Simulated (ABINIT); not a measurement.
# TaS2 (P6_3/mmc) in ABINIT: notebook

Aim: see how the results for TaS2 move with the level of theory and the settings. Levels: LDA, LDA-PZ. Tasks: equation of state, band structure.

Everything below comes from runs of ABINIT 10.8.3 (patched build). Logs are shortened: lines on timing, memory, paths and dates and some standing lists are left out, and cuts for length are marked. The log counts tension as positive stress, the text compression.

## Step 1: The crystal as given

The structure is hexagonal, space group P6_3/mmc (No. 194). Conventional cell: a = 3.339 Å, b = 3.339 Å, c = 12.551 Å, α = 90.00°, β = 90.00°, γ = 120.00°. Ta (site symmetry -6m2) has 6 S at 2.47 Å as nearest neighbours. S (site symmetry 3m) is surrounded by 3 Ta at 2.47 Å.

The cell is a database's computed one.

## Step 2: Equation of state, LDA

Contents of run.abi:

```
ndtset 7
getwfk -1
scalecart1 3*0.9795861087
scalecart2 3*0.9864848297
scalecart3 3*0.9932883884
scalecart4 3*1.0000000000
scalecart5 3*1.0066227096
scalecart6 3*1.0131594038
scalecart7 3*1.0196128224

pp_dirpath "./"
pseudos "Ta.LDA_PW-JTH.xml, S.LDA_PW-JTH.xml"

acell 3*1.0
rprim
     6.3088888683     0.0000000000     0.0000000000
    -3.1544444341     5.4636580295     0.0000000000
     0.0000000000     0.0000000000    23.7180914662
ntypat 2
znucl 73 16
natom 6
typat 1 1 2 2 2 2
xred
     0.0000000000     0.0000000000     0.7500000000
     0.0000000000     0.0000000000     0.2500000000
     0.3333333333     0.6666666667     0.3734672200
     0.6666666667     0.3333333333     0.8734672200
     0.6666666667     0.3333333333     0.6265327800
     0.3333333333     0.6666666667     0.1265327800

ecut 20.0
pawecutdg 40.0

kptopt 1
ngkpt 9 9 3
nshiftk 1
shiftk 0.0 0.0 0.0

ixc 7

nband 30
occopt 3
tsmear 0.00183747

nstep 100
tolvrs 1.0e-9

iomode 3
prtwf 1
prtden 0
prteig 0
prtebands 0
enunit 1
```

Potentials or basis: JTH PAW LDA v2.0.

Command:

```sh
abinit run.abi > log 2>&1
```

run.abo:

```text
.Version 10.8.3 of ABINIT
 DATASET    1 : space group P6_3/m m c (#194); Bravais hP (primitive hexag.)
================================================================================
 Values of the parameters that define the memory need for DATASET  1.
     intxc =       0    ionmov =       0      iscf =      17    lmnmax =      18
     lnmax =       6     mgfft =      96  mpssoang =       3    mqgrid =    6615
     natom =       6  nloc_mem =       2    nspden =       1   nspinor =       1
    nsppol =       1      nsym =      24    n1xccc =       1    ntypat =       2
    occopt =       3   xclevel =       1
       mpw =        3311          nfft =       69984          nkpt =          24
 PAW method is used; the additional fine FFT grid is defined by:
   mgfftf=       135    nfftf =    174960
================================================================================
================================================================================
[... 71 lines left out ...]
 DATASET    7 : space group P6_3/m m c (#194); Bravais hP (primitive hexag.)
================================================================================
 Values of the parameters that define the memory need for DATASET  7.
     intxc =       0    ionmov =       0      iscf =      17    lmnmax =      18
     lnmax =       6     mgfft =     100  mpssoang =       3    mqgrid =    6886
     natom =       6  nloc_mem =       2    nspden =       1   nspinor =       1
    nsppol =       1      nsym =      24    n1xccc =       1    ntypat =       2
    occopt =       3   xclevel =       1
       mpw =        3741          nfft =       72900          nkpt =          24
 PAW method is used; the additional fine FFT grid is defined by:
   mgfftf=       144    nfftf =    230400
================================================================================
================================================================================

--------------------------------------------------------------------------------
------------- Echo of variables that govern the present computation ------------
--------------------------------------------------------------------------------
 -outvars: echo values of preprocessed input variables --------
            acell      1.0000000000E+00  1.0000000000E+00  1.0000000000E+00 Bohr
              amu      1.80947900E+02  3.20660000E+01
             ecut      2.00000000E+01 Hartree
           enunit           1
           getwfk          -1
              ixc           7
           jdtset        1    2    3    4    5    6    7
         kptrlatt        9    0    0      0    9    0      0    0    3
          kptrlen1     5.56208991E+01
          kptrlen2     5.60126084E+01
          kptrlen3     5.63989145E+01
          kptrlen4     5.67799998E+01
          kptrlen5     5.71560373E+01
          kptrlen6     5.75271908E+01
          kptrlen7     5.78936159E+01
            natom           6
            nband          30
           ndtset           7
            ngfft1         27      27      96
            ngfft2         27      27      96
            ngfft3         27      27      96
            ngfft4         27      27      96
            ngfft5         27      27     100
            ngfft6         27      27     100
            ngfft7         27      27     100
          ngfftdg1         36      36     135
          ngfftdg2         36      36     135
          ngfftdg3         36      36     144
          ngfftdg4         36      36     144
          ngfftdg5         40      40     144
          ngfftdg6         40      40     144
          ngfftdg7         40      40     144
             nkpt          24
            nstep         100
             nsym          24
           ntypat           2
           occopt           3
        pawecutdg      4.00000000E+01 Hartree
           prtden           0
        prtebands           0
           prteig           0
            rprim1     6.1800998967E+00  0.0000000000E+00  0.0000000000E+00
[... 13 lines left out ...]
                       0.0000000000E+00  0.0000000000E+00  2.3875169498E+01
            rprim6     6.3919100844E+00  0.0000000000E+00  0.0000000000E+00
                      -3.1959550422E+00  5.5355565117E+00  0.0000000000E+00
                       0.0000000000E+00  0.0000000000E+00  2.4030207409E+01
            rprim7     6.4326239852E+00  0.0000000000E+00  0.0000000000E+00
                      -3.2163119926E+00  5.5708157841E+00  0.0000000000E+00
                       0.0000000000E+00  0.0000000000E+00  2.4183270182E+01
          spgroup         194
           tolvrs      1.00000000E-09
           tsmear      1.83747000E-03 Hartree
            typat      1  1  2  2  2  2
           useylm           1
           xangst1     0.0000000000E+00  0.0000000000E+00  9.2211429238E+00
                       0.0000000000E+00  0.0000000000E+00  3.0737143079E+00
                       1.7279265323E-11  1.8881478591E+00  4.5917261506E+00
                       1.6351840121E+00  9.4407392955E-01  1.0739154767E+01
                       1.6351840121E+00  9.4407392955E-01  7.7031310811E+00
                       1.7279265323E-11  1.8881478591E+00  1.5557024652E+00
           xangst2     0.0000000000E+00  0.0000000000E+00  9.2860826895E+00
                       0.0000000000E+00  0.0000000000E+00  3.0953608965E+00
                       1.7400758316E-11  1.9014451131E+00  4.6240633156E+00
                       1.6466997719E+00  9.5072255654E-01  1.0814785109E+01
                       1.6466997719E+00  9.5072255654E-01  7.7573802703E+00
                       1.7400758316E-11  1.9014451131E+00  1.5666584773E+00
           xangst3     0.0000000000E+00  0.0000000000E+00  9.3501266634E+00
                       0.0000000000E+00  0.0000000000E+00  3.1167088878E+00
                       1.7520684672E-11  1.9145589422E+00  4.6559544155E+00
                       1.6580566810E+00  9.5727947108E-01  1.0889372191E+01
                       1.6580566810E+00  9.5727947108E-01  7.8108811357E+00
[... 52 lines left out ...]
                       3.1753354036E+00  1.8332807500E+00  2.0854177929E+01
                       3.1753354036E+00  1.8332807500E+00  1.4958576319E+01
                       3.3554762622E-11  3.6665615000E+00  3.0209915696E+00
            xcart6     0.0000000000E+00  0.0000000000E+00  1.8022655557E+01
                       0.0000000000E+00  0.0000000000E+00  6.0075518523E+00
                       3.3772008461E-11  3.6903710078E+00  8.9744947571E+00
                       3.1959550422E+00  1.8451855039E+00  2.0989598462E+01
                       3.1959550422E+00  1.8451855039E+00  1.5055712652E+01
                       3.3772008461E-11  3.6903710078E+00  3.0406089475E+00
            xcart7     0.0000000000E+00  0.0000000000E+00  1.8137452636E+01
                       0.0000000000E+00  0.0000000000E+00  6.0458175454E+00
                       3.3987238424E-11  3.7138771894E+00  9.0316586853E+00
                       3.2163119926E+00  1.8569385947E+00  2.1123293776E+01
                       3.2163119926E+00  1.8569385947E+00  1.5151611496E+01
                       3.3987238424E-11  3.7138771894E+00  3.0599764056E+00
             xred      0.0000000000E+00  0.0000000000E+00  7.5000000000E-01
                       0.0000000000E+00  0.0000000000E+00  2.5000000000E-01
                       3.3333333333E-01  6.6666666667E-01  3.7346722000E-01
                       6.6666666667E-01  3.3333333333E-01  8.7346722000E-01
                       6.6666666667E-01  3.3333333333E-01  6.2653278000E-01
                       3.3333333333E-01  6.6666666667E-01  1.2653278000E-01
            znucl       73.00000   16.00000

================================================================================

 chkinp: Checking input parameters for consistency, jdtset=   1.

 chkinp: Checking input parameters for consistency, jdtset=   2.
[... 52 lines left out ...]
- pspini: atom type   2  psp file is ./S.LDA_PW-JTH.xml
 Pseudopotential format is: paw10
 basis_size (lnmax)=  4 (lmn_size=  8), orbitals=   0   0   1   1
 Spheres core radius: rc_sph= 1.90380259
 Shapefunction is SIN type: shapef(r)=[sin(pi*r/rshp)/(pi*r/rshp)]**2
 Radius for shape functions =  1.40128485
 Compensation charge density is not taken into account in XC energy/potential

   8.13117135E+03                                ecore*ucvol(ha*bohr**3)
--------------------------------------------------------------------------------

================================================================================

--- !BeginCycle
iteration_state: {dtset: 1, }
solver: {iscf: 17, nstep: 100, nline: 4, wfoptalg: 10, }
tolerances: {tolvrs: 1.00E-09, }
...
[... 1571 lines left out ...]
-Cartesian components of stress tensor (GPa)         [Pressure= -1.1614E+01 GPa]
- sigma(1 1)=  1.21279138E+01  sigma(3 2)=  0.00000000E+00
- sigma(2 2)=  1.21279138E+01  sigma(3 1)=  0.00000000E+00
- sigma(3 3)=  1.05852549E+01  sigma(2 1)= -3.02596329E-09

== END DATASET(S) ==============================================================
================================================================================

 -outvars: echo values of variables after computation  --------
            acell      1.0000000000E+00  1.0000000000E+00  1.0000000000E+00 Bohr
           etotal1    -1.6021023659E+02
           etotal2    -1.6021087385E+02
           etotal3    -1.6020990131E+02
           etotal4    -1.6020748102E+02
           etotal5    -1.6020379675E+02
           etotal6    -1.6019894851E+02
           etotal7    -1.6019306629E+02
            fcart1    -1.4523202258E-28 -1.0061969680E-28 -5.7825331091E-19
                       2.0332483161E-28  1.0061969679E-28 -5.7822900641E-19
                      -5.8092809030E-29 -2.0123939359E-28  1.3733310905E-02
                      -1.8880162935E-28  7.5464772599E-29  1.3733310905E-02
                       7.2616011288E-29  2.7670416619E-28 -1.3733310905E-02
                       1.1618561806E-28 -1.5092954520E-28 -1.3733310905E-02
            fcart2     4.2543832336E-28  2.1232158400E-28 -0.0000000000E+00
                      -7.8597927536E-28 -4.8709069272E-28 -0.0000000000E+00
                       7.9319009440E-29  6.2447524708E-29  6.8494160189E-03
                       1.2258392368E-28  1.3738455436E-28  6.8494160189E-03
[... 94 lines left out ...]
                       1.6803151314E+00  9.7013039343E-01  1.1035555704E+01
                       1.6803151314E+00  9.7013039343E-01  7.9157376900E+00
                       1.7756415685E-11  1.9402607869E+00  1.5986398919E+00
           xangst6     0.0000000000E+00  0.0000000000E+00  9.5371785942E+00
                       0.0000000000E+00  0.0000000000E+00  3.1790595314E+00
                       1.7871377232E-11  1.9528602358E+00  4.7490981016E+00
                       1.6912265743E+00  9.7643011790E-01  1.1107217164E+01
                       1.6912265743E+00  9.7643011790E-01  7.9671400240E+00
                       1.7871377232E-11  1.9528602358E+00  1.6090209612E+00
           xangst7     0.0000000000E+00  0.0000000000E+00  9.5979265925E+00
                       0.0000000000E+00  0.0000000000E+00  3.1993088642E+00
                       1.7985272023E-11  1.9652991714E+00  4.7793479497E+00
                       1.7019990085E+00  9.8264958569E-01  1.1177965678E+01
                       1.7019990085E+00  9.8264958569E-01  8.0178875070E+00
                       1.7985272023E-11  1.9652991714E+00  1.6192697786E+00
             xred      0.0000000000E+00  0.0000000000E+00  7.5000000000E-01
                       0.0000000000E+00  0.0000000000E+00  2.5000000000E-01
                       3.3333333333E-01  6.6666666667E-01  3.7346722000E-01
                       6.6666666667E-01  3.3333333333E-01  8.7346722000E-01
                       6.6666666667E-01  3.3333333333E-01  6.2653278000E-01
                       3.3333333333E-01  6.6666666667E-01  1.2653278000E-01
 Calculation completed.
```

Run time: 10 min. Hardware: 1 thread of Arm Neoverse V2, shared host; peak memory 0.22 GiB.

What came out:

| Property | Result |
| --- | --- |
| Equilibrium volume | 19.33 Å³/atom |
| Bulk modulus at fixed shape and positions | 140 GPa |
| Pressure derivative of the bulk modulus | 4.3 |

Energy against volume, from the lowest point:
| volume (Å³/atom) | energy (meV/atom) |
| --- | --- |
| 18.980 | 2.89 |
| 19.384 | 0.00 |
| 19.788 | 4.41 |
| 20.191 | 15.39 |
| 20.595 | 32.10 |
| 20.999 | 54.08 |
| 21.403 | 80.76 |

Caveat: pressures at fixed basis lie under the slope of the energies; the cell was scaled at fixed shape and fractional positions, which overstates the stiffness of a crystal with free parameters, most of all of layers and chains.

## Step 3: Band structure, LDA-PZ

Contents of run.abi:

```
# Datasets: ground state, then fixed potential
ndtset 2

# Pseudopotentials
pp_dirpath "./"
pseudos "Ta.LDA_PW-JTH.xml, S.LDA_PW-JTH.xml"

# Structure
acell 3.3385202152 3.3385202152 12.55107349 Angstrom
rprim
     1.0000000000     0.0000000000     0.0000000000
    -0.5000000000     0.8660254038     0.0000000000
     0.0000000000     0.0000000000     1.0000000000
ntypat 2
znucl 73 16
natom 6
typat 1 1 2 2 2 2
xred
     0.0000000000     0.0000000000     0.7500000000
     0.0000000000     0.0000000000     0.2500000000
     0.3333333333     0.6666666667     0.3734672200
     0.6666666667     0.3333333333     0.8734672200
     0.6666666667     0.3333333333     0.6265327800
     0.3333333333     0.6666666667     0.1265327800

# Plane-wave basis
ecut 20.0
pawecutdg 40.0

# Exchange and correlation
ixc 2

# Bands and occupations
occopt 3
tsmear 0.00183747

# SCF cycle
nstep 100

# Output
iomode 3
prtwf 0
prteig 0
prtebands 0
enunit 1
prtden1 1

# Dataset 1
kptopt1 1
ngkpt1 9 9 3
nshiftk1 1
shiftk1 0.0 0.0 0.0
nband1 30
tolvrs1 1.0e-9

# Dataset 2: bands along G-M-K-G-A-L-H-A
iscf2 -2
getden2 1
nband2 36
nbdbuf2 4
tolwfr2 1.0e-11
kptopt2 -7
ndivsm2 6
prteig2 1
kptbounds2
     0.0000000000     0.0000000000     0.0000000000
     0.5000000000     0.0000000000     0.0000000000
     0.3333333333     0.3333333333     0.0000000000
     0.0000000000     0.0000000000     0.0000000000
     0.0000000000     0.0000000000     0.5000000000
     0.5000000000     0.0000000000     0.5000000000
     0.3333333333     0.3333333333     0.5000000000
     0.0000000000     0.0000000000     0.5000000000
```

Potentials or basis: JTH PAW LDA v2.0.

Command:

```sh
abinit run.abi > log 2>&1
```

run.abo:

```text
.Version 10.8.3 of ABINIT
 DATASET    1 : space group P6_3/m m c (#194); Bravais hP (primitive hexag.)
================================================================================
 Values of the parameters that define the memory need for DATASET  1.
     intxc =       0    ionmov =       0      iscf =      17    lmnmax =      18
     lnmax =       6     mgfft =      96  mpssoang =       3    mqgrid =    6753
     natom =       6  nloc_mem =       2    nspden =       1   nspinor =       1
    nsppol =       1      nsym =      24    n1xccc =       1    ntypat =       2
    occopt =       3   xclevel =       1
       mpw =        3511          nfft =       69984          nkpt =          24
 PAW method is used; the additional fine FFT grid is defined by:
   mgfftf=       144    nfftf =    186624
================================================================================
================================================================================

 DATASET    2 : space group P6_3/m m c (#194); Bravais hP (primitive hexag.)
[... 3117 lines left out ...]
                       2.8453454352E-29  4.4354545728E-28  1.7738603312E-31
                      -3.1298799787E-28 -1.4784848576E-28 -5.0174533570E-03
                       3.6989490657E-28  3.4497980011E-28 -5.0174533570E-03
                       1.9917418046E-28  1.4784848576E-28  5.0174533570E-03
                      -1.4226727176E-28 -3.4497980011E-28  5.0174533570E-03
            rprim      1.0000000000E+00  0.0000000000E+00  0.0000000000E+00
                      -5.0000000000E-01  8.6602540380E-01  0.0000000000E+00
                       0.0000000000E+00  0.0000000000E+00  1.0000000000E+00
           strten1     2.1399407535E-04  2.1399407490E-04  1.4863077851E-04
                       0.0000000000E+00  0.0000000000E+00  0.0000000000E+00
           xangst      0.0000000000E+00  0.0000000000E+00  9.4133051175E+00
                       0.0000000000E+00  0.0000000000E+00  3.1377683725E+00
                      -4.0755419125E-17  1.9274955450E+00  4.6874145243E+00
                       1.6692601076E+00  9.6374777249E-01  1.0962951269E+01
                       1.6692601076E+00  9.6374777249E-01  7.8636589657E+00
                      -4.0755419125E-17  1.9274955450E+00  1.5881222207E+00
             xred      0.0000000000E+00  0.0000000000E+00  7.5000000000E-01
                       0.0000000000E+00  0.0000000000E+00  2.5000000000E-01
                       3.3333333333E-01  6.6666666667E-01  3.7346722000E-01
                       6.6666666667E-01  3.3333333333E-01  8.7346722000E-01
                       6.6666666667E-01  3.3333333333E-01  6.2653278000E-01
                       3.3333333333E-01  6.6666666667E-01  1.2653278000E-01
 Calculation completed.
```

It took 9.5 min on 1 thread of Arm Neoverse V2, shared host; peak memory 0.41 GiB.

What came out:

* Free energy: -4359.4193 eV
* Pressure: -5.7 GPa
* Largest force: 0.258 eV/Å
* Band gap on the k mesh: none (metal or under the smearing width)
* Valence electrons inside the program's atomic spheres: Ta 10.58; S 3.60

Forces in eV/Å, atoms in the order of the input:
```
Ta   0.000  0.000  0.000
Ta   0.000  0.000  0.000
S    0.000  0.000 -0.258
S    0.000  0.000 -0.258
S    0.000  0.000  0.258
S    0.000  0.000  0.258
```

Stress tensor (GPa, compression positive):
```
-6.30  0.00  0.00
 0.00 -6.30  0.00
 0.00  0.00 -4.37
```

Levels at the corners of the path, in eV from the Fermi level:
```
point  band 20  band 21  band 22  band 23  band 24  band 25  band 26  band 27  band 28  band 29
    Γ    -1.32    -1.32    -1.30    -1.30    -0.37     0.68     1.61     3.18     3.18     3.31
    M    -2.86    -1.97    -1.32    -1.16    -0.97    -0.38    -0.11     3.53     3.57     3.90
    K    -3.35    -2.88    -2.48    -1.72    -1.72     0.68     0.68     2.25     2.29     4.25
    Γ    -1.32    -1.32    -1.30    -1.30    -0.37     0.68     1.61     3.18     3.18     3.31
    A    -1.47    -1.31    -1.31    -1.31    -1.31     1.32     1.32     3.22     3.22     3.22
    L    -2.90    -1.52    -1.52    -1.24    -1.24    -0.19    -0.19     3.55     3.55     3.89
    H    -3.43    -2.67    -2.67    -1.70    -1.70     0.69     0.69     2.27     2.27     4.00
    A    -1.47    -1.31    -1.31    -1.31    -1.31     1.32     1.32     3.22     3.22     3.22
```

Caveat: spin-orbit coupling is left out, which moves the levels of the heavy elements.
